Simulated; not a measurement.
## MnPt under changes of volume

One of the cells (14.656 Å³/atom); the others are scaled copies at fixed shape and fractional positions:

```
Pt Mn
1.0
     2.83000    0.00000    0.00000
     0.00000    2.83000    0.00000
     0.00000    0.00000    3.66000
Pt Mn
1 1
Direct
  0.50000 0.50000 0.50000
  0.00000 0.00000 0.00000
```

* Program: an electronic-structure code
* Functional: HSE06
* Potentials or basis: built-in PAW
* Cutoff: 420 eV (not typed: the program's choice for these potentials)
* k mesh: 6 × 6 × 4
* Occupations: fermi-dirac, width 0.05 eV
* Spin: collinear spin, ferromagnetic start
* Starting moments: [0.0, 4.0] μB

```csv
volume (Å³/atom),energy over the lowest point (meV/atom),pressure (GPa),moment (μB per cell)
13.777,?,?,?
14.070,65.58,17.3,4.63
14.363,38.84,12.5,4.65
14.656,19.31,9.1,4.73
14.949,6.17,5.2,4.74
15.243,0.08,1.6,4.74
15.536,0.00,-1.5,4.74
```

What does the run at 13.777 Å³/atom give?

Energy over the lowest point 102.16 meV/atom; pressure 22.9 GPa; moment 4.62 μB per cell.

Worked out: A Birch-Murnaghan fit of order 3 (a polynomial in V^(-2/3)) to the other rows has its minimum at 15.39 Å³/atom with B0 = V·E''(V) = 178 GPa (rough, since the energies scatter) at fixed shape and positions, which overstates the stiffness. It gives 99.46 meV/atom at 13.777 Å³/atom, against the run's 102.16, and -dE/dV = 20.5 GPa, against 22.9. A parabola through the other rows of the moment, of slope 0.26 μB per Å³/atom there, extrapolates to 4.55 μB, against the run's 4.62.

Energies are extrapolated to zero smearing.

Caveats: all runs use coarse meshes; the magnetic or orbital state may not be the lowest; the PAW data sets come from PBE, with cores solved anew for the run's functional, which leaves a small shift of forces and pressure; the thresholds are loose for stress.

Cost: 7 timed runs behind this (HSE06 single point; inputs of 2 atoms) needed 20 to 35 s of wall time each (median 23 s), on one NVIDIA H100 GPU, with 2 threads of AMD EPYC 7R13 (Zen 3). The hosts were shared, and the program was a development build.
